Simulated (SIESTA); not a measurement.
ZnSnO3 under changes of volume

One of the cells (11.757 Å³/atom); the others are scaled copies at fixed shape and fractional positions:

```
Sn Zn O
1.0
     2.67545    1.54467    4.74148
    -2.67545    1.54467    4.74148
     0.00000   -3.08934    4.74148
Sn Zn O
2 2 6
Cartesian
  0.0000 0.0000 7.1385
  0.0000 0.0000 0.0262
  0.0000 0.0000 11.1530
  0.0000 0.0000 4.0408
  0.7643 -1.4300 5.7499
  0.8562 1.3769 5.7499
  -1.6205 0.0531 5.7499
  -1.0549 -1.4916 8.1207
  -0.7643 1.6594 8.1207
  1.8192 -0.1678 8.1207
```

The cell comes from a database or a generator and needn't be the stable form of this composition.

```yaml
Program: SIESTA 5.4.2
Functional: PBEsol
Potentials_or_basis: PseudoDojo 0.4 standard (PBEsol files)
Basis: DZP (energy shift 0.003 Ry; two zetas on semicore shells)
Grid_cutoff: 800 Ry
Energy_shift: 0.003 Ry
k_mesh: 4 × 4 × 4
Occupations: fermi-dirac, width 0.05 eV
Spin: no spin polarisation
```

```csv
volume (Å³/atom),energy over the lowest point (meV/atom),pressure (GPa),gap on the mesh (eV),largest force (eV/Å)
11.052,11.76,8.6,1.47,0.410
11.287,2.65,3.9,1.31,0.364
11.522,0.00,0.0,1.16,0.318
11.757,?,?,?,?
11.992,10.06,-6.7,0.88,0.249
12.227,22.02,-9.5,0.75,0.228
12.462,37.81,-12.0,0.63,0.206
```

Question: What does the run at 11.757 Å³/atom give?

Answer: Energy over the lowest point 2.53 meV/atom; pressure -3.5 GPa; gap on the mesh 1.01 eV; largest force 0.279 eV/Å.

Worked out: A Birch-Murnaghan fit of order 3 (a polynomial in V^(-2/3)) to the other rows has its minimum at 11.52 Å³/atom with B0 = V·E''(V) = 183 GPa and B' = 4.6 at fixed shape and positions, which overstates the stiffness. It gives 2.56 meV/atom at 11.757 Å³/atom, against the run's 2.53, and -dE/dV = -3.5 GPa, against -3.5. A straight line through the other rows of the gap, of slope -7 eV per unit of ln V (its deformation potential), gives 1.03 eV, against the run's 1.01.

Energies are extrapolated to zero smearing.

Caveats: short orbitals over semicore shells can move pressures by several GPa; the valence orbitals were made in a potential fitted to the semicore shell under them, which widens gaps by tenths of an eV or more; spin-orbit coupling is left out, which moves the levels of the heavy elements; the basis of atomic orbitals isn't converged, which shifts pressures, moduli and gaps.

Cost: 7 timed runs behind this (PBEsol single point; inputs of 10 atoms) needed 2.8 to 3.5 min of wall time each (median 3.1 min), on one thread of Arm Neoverse V1. Launch command of the longest: `siesta ZnSnO3.fdf > ZnSnO3.out 2>&1`. The hosts were shared, so the times are rough.
